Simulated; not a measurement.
**Deforming ScAg**

```
Sc Ag
1.0
     3.41200    0.00000    0.00000
     0.00000    3.41200    0.00000
     0.00000    0.00000    3.41200
Sc Ag
1 1
Direct
  0.50000 0.50000 0.50000
  0.00000 0.00000 0.00000
```

Atom numbers follow the list: Sc1, Ag2.

The cell is COD entry 1509537, as deposited and not checked against the literature; nothing was relaxed.

Theory: DFT, PBE, all-electron LAPW, scalar-relativistic.

Settings: a Γ-centred 12×12×12 k mesh, Fermi–Dirac smearing of 0.03 eV, basis error target 1 meV/atom, no spin polarisation.

The unchanged cell is at 1.87 GPa.

In a metal, stresses and small energies carry noise from the k mesh.

x, y and z are the Cartesian axes of the cell as listed; fractional coordinates follow a strain, and an engineering shear is twice the off-diagonal strain component.

With xy engineering shear strain of +3 %: energy change +3 meV/atom; stress change (xx, yy, zz, yz, xz, xy) 0.04, 0.04, 0.11, 0.00, 0.00, -1.45 GPa, compression positive.

Problem. With this change (z strained by +3 % at fixed volume), what becomes of the energy and stress?

Solution. Energy change +5 meV/atom; stress change (xx, yy, zz, yz, xz, xy) 0.78, 0.78, -1.40, 0.00, 0.00, 0.00 GPa, compression positive.

Problem. With this change (atom 1 (Sc) moved by (0.0800, 0.0000, 0.0000) Å), what becomes of the energy and stress and forces?

Solution. Energy change +5 meV/atom; stress change (xx, yy, zz, yz, xz, xy) 0.06, 0.18, 0.18, 0.00, 0.00, 0.00 GPa, compression positive; change of the force on Sc1 (-0.258, 0.000, 0.000) eV/Å.

Problem. What force constant does this one finite step give for Sc1 along its displacement (all its periodic images move with it)?

Solution. k = −ΔF·u/|u|² = 3.23 eV/Å², so the force pulls the atom back.

Run times: 4 timed runs behind this (inputs of 2 atoms) took 12 to 55 s of wall time each, on one thread (processor not recorded). The program was a development build.
